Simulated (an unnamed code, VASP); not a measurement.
# ScCo in two plane-wave programs

One calculation is typed for both programs; each brings its own data sets. How far apart do they land? The cell is taken from a series of runs on this material, whose earlier steps may have relaxed, scaled, displaced or heated it; both programs get it as it stands.

Method: plane waves, with VASP 6.6.1 beside it; LDA, in the unnamed code.

**1. The starting structure**

The structure is cubic, space group Pm-3m (No. 221). The conventional cell has a = 3.145 Å, b = 3.145 Å, c = 3.145 Å, α = 90.00°, β = 90.00°, γ = 90.00°. Nearest to Sc lie 8 Co at 2.72 Å. Co has 8 Sc at 2.72 Å nearest. Farther neighbours are not listed.

**2. VASP: single point, LDA**

With cell and atoms fixed, the geometry can't cause a difference; cores, projectors, grids and the points listed under the comparison can.

Lines of VASP's logs that name or quote its potential files are left out.

File INCAR:

```
  ALGO = Normal
  EDIFF = 1E-6
  ENCUT = 520
  GGA = CA
  ISIF = 2
  ISMEAR = -1
  ISPIN = 2
  LASPH = True
  LCHARG = True
  LELF = True
  LMAXMIX = 4
  LORBIT = 11
  LREAL = False
  LVHAR = True
  LWAVE = False
  MAGMOM = 0 1
  NBANDS = 21
  NELM = 150
  NUPDOWN = 1.0
  PREC = Accurate
  SIGMA = 0.1
```

File POSCAR:

```
ScCo
1.0
    3.1450000000      0.0000000000      0.0000000000
    0.0000000000      3.1450000000      0.0000000000
    0.0000000000      0.0000000000      3.1450000000
Sc Co
1 1
Direct
    0.5000000000      0.5000000000      0.5000000000
    0.0000000000      0.0000000000      0.0000000000
```

File KPOINTS:

```
k-points
0
Gamma
  7 7 7
```

Potentials, in the order of the species: Sc_sv and Co (LDA family, release 64).

Started as:

```bash
mpirun -np 1 vasp_std > vasp.out
```

Numbers of over 12 decimals in the logs are rounded to 6 here.

Output:

```text
[banner, memory and clock lines left out]
POSCAR found type information on POSCAR ScCo
 POSCAR found :  2 types and       2 ions
 LDA part: xc-table for (Slater(with rela. corr.)+CA(PZ))
 , standard interpolation
 POSCAR, INCAR and KPOINTS ok, starting setup
 FFT: planning ... GRIDC
 FFT: planning ... GRID_SOFT
 FFT: planning ... GRID
 WAVECAR not read
 entering main loop
N       E                     dE             d eps       ncg     rms          rms(c)
DAV:   1     0.177080609676E+03    0.17708E+03   -0.89434E+03  1720   0.111E+03
DAV:   2    -0.102891486439E+02   -0.18737E+03   -0.17993E+03  1680   0.323E+02
DAV:   3    -0.169129129110E+02   -0.66238E+01   -0.64729E+01  2204   0.823E+01
DAV:   4    -0.170262631093E+02   -0.11335E+00   -0.11324E+00  2245   0.897E+00
DAV:   5    -0.170316350436E+02   -0.53719E-02   -0.53716E-02  2327   0.180E+00    0.125E+01
DAV:   6    -0.189350603961E+02   -0.19034E+01   -0.20330E+01  1973   0.492E+01    0.171E+01
DAV:   7    -0.155222423595E+02    0.34128E+01   -0.10088E+01  2181   0.347E+01    0.421E+00
DAV:   8    -0.153856087954E+02    0.13663E+00   -0.33632E-01  2679   0.607E+00    0.117E+00
DAV:   9    -0.153766219137E+02    0.89869E-02   -0.18104E-02  2175   0.109E+00    0.713E-01
DAV:  10    -0.153745755341E+02    0.20464E-02   -0.39238E-03  2132   0.683E-01    0.114E-01
DAV:  11    -0.153746246886E+02   -0.49154E-04   -0.33696E-04  2766   0.167E-01    0.640E-02
DAV:  12    -0.153746294426E+02   -0.47540E-05   -0.35064E-05  2946   0.667E-02    0.283E-02
DAV:  13    -0.153746292507E+02    0.19186E-06   -0.12251E-05  2267   0.282E-02    0.141E-02
DAV:  14    -0.153746287307E+02    0.52005E-06   -0.13144E-06   968   0.123E-02
   1 F= -.15374629E+02 E0= -.15327311E+02  d E =-.946351E-01  mag=     1.0000
```

Hardware: 1 MPI rank of an x86-64 processor (model not recorded), shared host.

Parts of OUTCAR (step 2):

```text
 ion  position               nearest neighbor table
   1  0.500  0.500  0.500-   2 2.72   2 2.72   2 2.72   2 2.72   2 2.72   2 2.72   2 2.72   2 2.72

   2  0.000  0.000  0.000-   1 2.72   1 2.72   1 2.72   1 2.72   1 2.72   1 2.72   1 2.72   1 2.72

The overall configuration has the point symmetry O_h .

----------------------------------------------------------------------------------------

  volume of cell :      31.1073

  direct lattice vectors                    reciprocal lattice vectors
     3.145000000  0.000000000  0.000000000     0.317965024  0.000000000  0.000000000
     0.000000000  3.145000000  0.000000000     0.000000000  0.317965024  0.000000000
     0.000000000  0.000000000  3.145000000     0.000000000  0.000000000  0.317965024

 Following reciprocal coordinates:
            Coordinates               Weight
  0.000000  0.000000  0.000000      1.000000
  0.142857  0.000000  0.000000      6.000000
  0.285714  0.000000  0.000000      6.000000
  0.428571  0.000000  0.000000      6.000000
  0.142857  0.142857  0.000000     12.000000
  0.285714  0.142857  0.000000     24.000000
  0.428571  0.142857  0.000000     24.000000
  0.285714  0.285714  0.000000     12.000000
  0.428571  0.285714  0.000000     24.000000
  0.428571  0.428571  0.000000     12.000000
  0.142857  0.142857  0.142857      8.000000
  0.285714  0.142857  0.142857     24.000000
  0.428571  0.142857  0.142857     24.000000
  0.285714  0.285714  0.142857     24.000000
  0.428571  0.285714  0.142857     48.000000
  0.428571  0.428571  0.142857     24.000000
  0.285714  0.285714  0.285714      8.000000
[...]
18      15.3593      0.00000
     19      22.5834      0.00000
     20      22.5834      0.00000
     21      24.5181      0.00000

 k-point    12 :       0.2857    0.1429    0.1429
  band No.  band energies     occupation
      1     -41.9369      1.00000
      2     -21.0137      1.00000
      3     -20.8568      1.00000
      4     -20.8520      1.00000
      5       1.7981      1.00000
      6       4.4881      1.00000
      7       4.5391      1.00000
      8       5.3975      0.98692
      9       5.3985      0.98680
     10       5.6524      0.85500
     11       7.9097      0.00000
     12       7.9611      0.00000
     13       8.8593      0.00000
     14       8.9693      0.00000
     15       9.9997      0.00000
     16      12.8586      0.00000
     17      16.3255      0.00000
     18      16.3803      0.00000
     19      21.4675      0.00000
     20      22.3841      0.00000
     21      23.9745      0.00000

 k-point    13 :       0.4286    0.1429    0.1429
  band No.  band energies     occupation
      1     -41.9247      1.00000
      2     -21.1269      1.00000
      3     -20.8445      1.00000
      4     -20.8420      1.00000
      5       3.0048      1.00000
      6       4.1838      1.00000
      7       4.8517      0.99994
      8       5.2684      0.99637
      9       5.5067      0.96202
     10       5.6242      0.88663
     11       7.0231      0.00001
     12       7.7955      0.00000
     13       8.2482      0.00000
     14       9.4017      0.00000
     15      10.1396      0.00000
     16      11.7962      0.00000
     17      17.7301      0.00000
     18      17.7908      0.00000
     19      20.0445      0.00000
     20      20.3784      0.00000
     21      23.7960      0.00000

 k-point    14 :       0.2857    0.2857    0.1429
  band No.  band energies     occupation
      1     -41.9222      1.00000
      2     -21.0013      1.00000
      3     -20.9880      1.00000
      4     -20.8403      1.00000
      5       2.5522      1.00000
      6       4.4471      1.00000
      7       4.9968      0.99976
      8       5.1945      0.99826
      9       5.2862      0.99566
     10       5.3563      0.99130
     11       7.8327      0.00000
     12       8.0509      0.00000
     13       8.6443      0.00000
     14       9.3762      0.00000
     15       9.8026      0.00000
     16      13.1189      0.00000
     17      14.9475      0.00000
     18      17.1152      0.00000
     19      19.6535      0.00000
     20      22.1519      0.00000
     21      23.0803      0.00000

------------------------ aborting loop because EDIFF is reached ----------------------------------------

  FORCE on cell =-STRESS in cart. coord.  units (eV):
  Direction    XX          YY          ZZ          XY          YZ          ZX
  --------------------------------------------------------------------------------------
  augment   180.59549   180.59549   180.59549    -0.00000    -0.00000     0.00000
  -------------------------------------------------------------------------------------
  Total       -1.6530789     -1.6530789     -1.6530789     -0.0000000      0.0000000     -0.0000000
  in kB      -85.1416807    -85.1416807    -85.1416807     -0.0000000      0.0000000     -0.0000000
  external PRESSURE =     -85.1416807 kB  Pullay stress =       0.0000000 kB

 VOLUME and BASIS-vectors are now :
 -----------------------------------------------------------------------------
  energy-cutoff  :      520.00
  volume of cell :       31.11
      direct lattice vectors                 reciprocal lattice vectors
     3.145000000  0.000000000  0.000000000     0.317965024  0.000000000  0.000000000
     0.000000000  3.145000000  0.000000000     0.000000000  0.317965024  0.000000000
     0.000000000  0.000000000  3.145000000     0.000000000  0.000000000  0.317965024

 POSITION                                       TOTAL-FORCE (eV/Angst)
 -----------------------------------------------------------------------------------
      1.57250      1.57250      1.57250         0.000000      0.000000      0.000000
      0.00000      0.00000      0.00000         0.000000      0.000000      0.000000
 -----------------------------------------------------------------------------------
    total drift:                                0.000000      0.000000     -0.000000

  FREE ENERGIE OF THE ION-ELECTRON SYSTEM (eV)
  ---------------------------------------------------
  free  energy   TOTEN  =       -15.3746287307 eV

  energy  without entropy=      -15.2799936020  energy(sigma->0) =      -15.32731117

 total charge
# of ion       s       p       d       tot
------------------------------------------
    1        2.285   6.176   1.135   9.596
    2        0.510   0.323   7.345   8.178
--------------------------------------------------
tot          2.795   6.499   8.480  17.774

 magnetization (x)
# of ion       s       p       d       tot
------------------------------------------
    1       -0.001   0.007  -0.045  -0.039
    2        0.033   0.023   0.951   1.007
--------------------------------------------------
tot          0.031   0.030   0.907   0.968

[... 6 further parts left out ...]
```

The run ends at a pressure of -8.51 GPa.

**3. The unnamed code: single point, LDA**

The unnamed code runs on its default PAW (the set named soft_2) files.

The same cell, functional (in two slightly different forms), mesh and smearing now go to the unnamed code.

File input.yaml:

```yaml
crystal:
  lattice:
    - [3.145, 0.0, 0.0]
    - [0.0, 3.145, 0.0]
    - [0.0, 0.0, 3.145]
  atoms:
    - { symbol: Sc, position: [0.5, 0.5, 0.5] }
    - { symbol: Co, position: [0.0, 0.0, 0.0], spin: 1.0 }
magnetization:
  spin_polarized: true
  initial_magnetization: 1.0
  spin_locking: { lock_magnetization: hard }
kpoints:
  mp_grid: { grid: [7, 7, 7] }
hamiltonian:
  xc: lda
scf:
  occupations: { method: fermi_dirac, width: 0.1 }
  max_iter: 120
  convergence: { dr2_threshold: 1.0e-08 }
basis:
  ecutwfc: 420.0
```

Started as:

```bash
dft run input.yaml --threads 1 --pin off --max-ram 2048MiB --backend cpu --events-out ev --progress --plain --runs-dir out
```

Output:

```text
Engine: dft, aarch64-unknown-linux-gnu
Pseudopotentials: kind: paw
Pseudopotential: Sc, paw, valence charge 11, recommended cutoff 420 eV (normal), Sc.paw
Pseudopotential: Co, paw, valence charge 17, recommended cutoff 420 eV (normal), Co.paw
Functional definition: SPW92
  exchange = slater_x
  correlation = pw_c
Crystal: 2 atoms, lattice volume = 31.107 Å³
Basis set: ecut = 420 eV, 619 PW (Γ)
Bands: 19, of which v1, the nominal top of the filled ones, is band 14 counted from 1 (13 counted from 0)
Symmetry: 48 space group operations
Space group: Pm-3m (ITA 221), of the structure as read, at distance tolerance 3.1e-5 Å
Magnetic group: BNS 221.92 (UNI 1594), of the structure as read, at distance tolerance 3.1e-5 Å
k-points: 20 of 343
Non-local potential: Sc, projectors of the file, l = 0: 3, l = 1: 2, l = 2: 3, l = 3: 1
Non-local potential: Co, projectors of the file, l = 0: 3, l = 1: 2, l = 2: 3, l = 3: 1
PAW form: soft (Blöchl's): semilocal exchange-correlation on the pseudo side does not see the compensation charge
PAW frozen core: Sc, regenerated for the run's functional, and the local potential with it (the file was generated under x = pbe(κ = 0.804, μ = 0.219515), c = pbe(β = 0.066725))
PAW frozen core: Co, regenerated for the run's functional, and the local potential with it (the file was generated under x = pbe(κ = 0.804, μ = 0.219515), c = pbe(β = 0.066725))
PAW one-centre angular grid: Sc, 590 points (default); XC on 64 Gauss nodes
PAW one-centre angular grid: Co, 590 points (default); XC on 64 Gauss nodes
Initial density: superposition of atomic densities (chi_scale 0.1, normalization cell)
Starting moments: Σ|m| = 1 μB on 1 of 2 sites
Initial wavefunctions: pseudopotential atomic-orbital guess
Functional: x = slater, c = lda
iter 1 solved again at ethr=2.65e-3 eV; its pass at ethr=3.10e-3 eV (dr2=7.42e-1 eV) is discarded
SCF iter   1: F=—  HF=-7151.651400 eV  |F-HF|=—  |Δ(HF+E_count)|=         —  Δρ=5.21e-2 (↑1.89e-2 ↓5.21e-2)  dr2=7.42e-1  dr2_m=1.32e-1  M=1.000 μB ∫|m|=1.297 μB  β_m=0.30  ethr=2.65e-3  ⟨swp⟩=1.0  Hψ=3989  notcnv=0
preconditioner: auto → none  [metal: Δε(μ)=0.064 eV  Ē_g=12.898 eV  σ=0.100 eV  W_gap=0.16  n_scr=6 (ndim 8)  ℏωp=28.2 eV  f_vac=0.000  D(μ)=3.30/eV (n_scr^D=32)  sad-step TF]
SCF iter   2: F=—  HF=-7151.411784 eV  |F-HF|=—  |Δ(HF+E_count)|=   2.40e-1  Δρ=2.47e-2 (↑2.47e-2 ↓1.81e-2)  dr2=3.90e-1  dr2_m=6.27e-2  M=1.000 μB ∫|m|=1.267 μB  β_m=0.35  ethr=2.65e-3  ⟨swp⟩=2.0  Hψ=1159  notcnv=0
SCF iter   3: F=—  HF=-7151.891652 eV  |F-HF|=—  |Δ(HF+E_count)|=   4.80e-1  Δρ=1.84e-2 (↑6.39e-3 ↓1.84e-2)  dr2=3.92e-2  dr2_m=3.12e-2  M=1.000 μB ∫|m|=1.285 μB  β_m=0.41  ethr=1.39e-3  ⟨swp⟩=2.7  Hψ=1488  notcnv=0
SCF iter   4: F=—  HF=-7152.139976 eV  |F-HF|=—  |Δ(HF+E_count)|=   2.48e-1  Δρ=7.79e-3 (↑7.79e-3 ↓7.39e-3)  dr2=6.46e-2  dr2_m=1.28e-3  M=1.000 μB ∫|m|=1.234 μB  β_m=0.51  ethr=1.40e-4  ⟨swp⟩=2.0  Hψ=1201  notcnv=0
SCF iter   5: F=—  HF=-7152.250382 eV  |F-HF|=—  |Δ(HF+E_count)|=   1.10e-1  Δρ=9.07e-3 (↑4.97e-3 ↓9.07e-3)  dr2=5.31e-2  dr2_m=1.43e-3  M=1.000 μB ∫|m|=1.197 μB  β_m=0.75  ethr=1.40e-4  ⟨swp⟩=2.0  Hψ=1198  notcnv=0
SCF iter   6: F=—  HF=-7152.288160 eV  |F-HF|=—  |Δ(HF+E_count)|=   3.78e-2  Δρ=1.89e-3 (↑4.95e-4 ↓1.89e-3)  dr2=1.28e-3  dr2_m=3.45e-4  M=1.000 μB ∫|m|=1.163 μB  β_m=0.88  ethr=1.40e-4  ⟨swp⟩=2.0  Hψ=1352  notcnv=0
SCF iter   7: F=—  HF=-7152.290520 eV  |F-HF|=—  |Δ(HF+E_count)|=   2.36e-3  Δρ=1.16e-3 (↑9.08e-5 ↓1.16e-3)  dr2=4.35e-4  dr2_m=8.28e-5  M=1.000 μB ∫|m|=1.147 μB  β_m=0.92  ethr=4.56e-6  ⟨swp⟩=1.9  Hψ=1039  notcnv=0
SCF iter   8: F=—  HF=-7152.290585 eV  |F-HF|=—  |Δ(HF+E_count)|=   6.45e-5  Δρ=9.76e-5 (↑3.74e-5 ↓9.76e-5)  dr2=4.87e-6  dr2_m=9.16e-7  M=1.000 μB ∫|m|=1.141 μB  β_m=0.96  ethr=1.55e-6  ⟨swp⟩=2.0  Hψ=997  notcnv=0
SCF iter   9: F=—  HF=-7152.290591 eV  |F-HF|=—  |Δ(HF+E_count)|=   5.83e-6  Δρ=1.56e-5 (↑8.04e-6 ↓1.56e-5)  dr2=1.12e-7  dr2_m=2.56e-8  M=1.000 μB ∫|m|=1.142 μB  β_m=0.94  ethr=1.74e-8  ⟨swp⟩=2.5  Hψ=1208  notcnv=0
SCF iter  10: F=—  HF=-7152.290591 eV  |F-HF|=—  |Δ(HF+E_count)|=   1.37e-8  Δρ=1.04e-5 (↑4.51e-6 ↓1.04e-5)  dr2=5.88e-8  dr2_m=2.50e-9  M=1.000 μB ∫|m|=1.142 μB  β_m=0.96  ethr=4.00e-10  ⟨swp⟩=2.0  Hψ=1011  notcnv=0
SCF iter  11: F=—  HF=-7152.290591 eV  |F-HF|=—  |Δ(HF+E_count)|=   5.40e-9  Δρ=3.13e-6 (↑9.54e-7 ↓3.13e-6)  dr2=4.55e-9  dr2_m=3.66e-10  M=1.000 μB ∫|m|=1.142 μB  β_m=0.95  ethr=2.10e-10  ⟨swp⟩=1.8  Hψ=860  notcnv=0
SCF iter  12: F=-7152.290591 eV  HF=-7152.290591 eV  |F-HF|=1.97e-9  |Δ(HF+E_count)|=   1.24e-9  Δρ=1.86e-6 (↑7.69e-7 ↓1.86e-6)  dr2=2.17e-9  dr2_m=8.85e-11  M=1.000 μB ∫|m|=1.142 μB  ethr=1.63e-11  ⟨swp⟩=1.0  Hψ=1873  notcnv=0
SCF 1 converged in 12 iterations: F = -7152.290591 eV  dr2 = 2.17e-9
  greatest PAW one-centre occupation: 1.002 electrons in one spin orbital (limit 2), on the Co atom at site 1 (counted from 0), in its partial waves of l = 1
SCF converged after 12 iterations
Stability checked in part: among states of this total moment the steps that led to this state did not find it unstable. No probe was made; neither looks for a lower state of another moment (fixed_total_moment; see scf.lower_state_search)
Magnetization: 1.0000 μB (14.5000 up, 13.5000 down)
Absolute magnetization: 1.1424 μB (∫|ρ↑−ρ↓|, with the PAW one-centre terms)
Spin contamination: 0.0475 ħ² per cell (⟨S²⟩ above its minimum at these occupations)
Per-site moments (μB) at R_I (Å): [(-0.051205, 1.123506), (1.050750, 1.123506)]
Free energy (F): -7152.290591 eV
Harris-Foulkes:  -7152.290591 eV  (|F-HF|=1.97e-9)
Internal energy: -7152.196327 eV  (E = F + TS)
E sigma→0 (E₀):  -7152.243459 eV
Entropy (-TS):   -0.094263 eV (-47.132 meV/atom)
Fermi energy:    13.433111 (↑ 13.762295, ↓ 13.103928) eV
--- Per-component energies (eV) ---
  E_band       = -435.140215
  E_kinetic    = 718.711602
  E_local      = -4130.402078  (includes V_loc(G=0)·N_el)
  E_nonlocal   = 547.666401
  E_hartree    = 1687.008311
  E_xc         = -261.139684
  E_vxc        = -333.693039  (∫ρ·V_xc dr)
  E_paw        = -2365.035637  (= ΣΔE_a)
  E_vpaw       = -611.442658  (= ΣTr[D̂ρ^β])
  E_aug_tail   = 0.000032  (compensation charges beyond the density's cutoff)
  E_ewald      = -3349.728448
  E_core_change = 0.723173  (= ΣΔE_core)
  E_smearing   = -0.094263  (= −TS)
  E_closure    = -0.000000  (closes the sum)
  Σ components = -7152.290591   (vs F -7152.290591, Δ=0.00e0)
```

It took 4.5 s on 1 thread of Arm Neoverse N1, shared host; peak memory 0.29 GiB.

The column dr2 measures how far the density is from self-consistency, as an energy; F and HF (Harris–Foulkes) agree once it is small.

**4. Differences**

Known differences besides the potentials themselves: the two LDA forms differ slightly; the data sets hold 28 valence electrons in the unnamed code (on its default PAW (the set named soft_2) files) and 20 in VASP; the cutoff is 420 eV in the unnamed code and 520 eV in VASP; VASP's log shows a relativistic correction to its local exchange, the unnamed code's none; site moments are counted in spheres of each program's own size. Total energies have different zeros and are not compared.

Both answers:

```csv
quantity,unnamed code,VASP,difference
"total moment, fixed by the input (μB)",1.00,1.00,0.00
moment on Co2 (μB),1.05,1.01,+0.04
moment on Sc1 (μB),-0.05,-0.04,-0.01
```

**5. Results**

| Quantity | Value |
| --- | --- |
| difference in moment on Co2 (single point, LDA) | 0.044 μB |

**Reading.** The difference in moment on Co2 is 0.044 μB (single point, LDA). The data sets hold unlike numbers of valence electrons (28 in the unnamed code and 20 in VASP), so part of the differences may come from the potentials. Such differences can come from data sets, numerical settings and the points named under the comparisons, not from the functional's error against experiment.

[Lines on the potential files, build, host, timing and source positions are cut from VASP's logs without a mark.]

[Logs are printed without paths, hosts, clocks, repeated set-up lines and the standing remarks that a program may print on its own settings, such as how far it seeks lower states.]

[Hosts, paths, dates, database ids (printed as entryN), source tags and the programs' standing remarks are cut or masked in the printed files.]

[VASP runs that did not converge can be left out without a line of their own.]
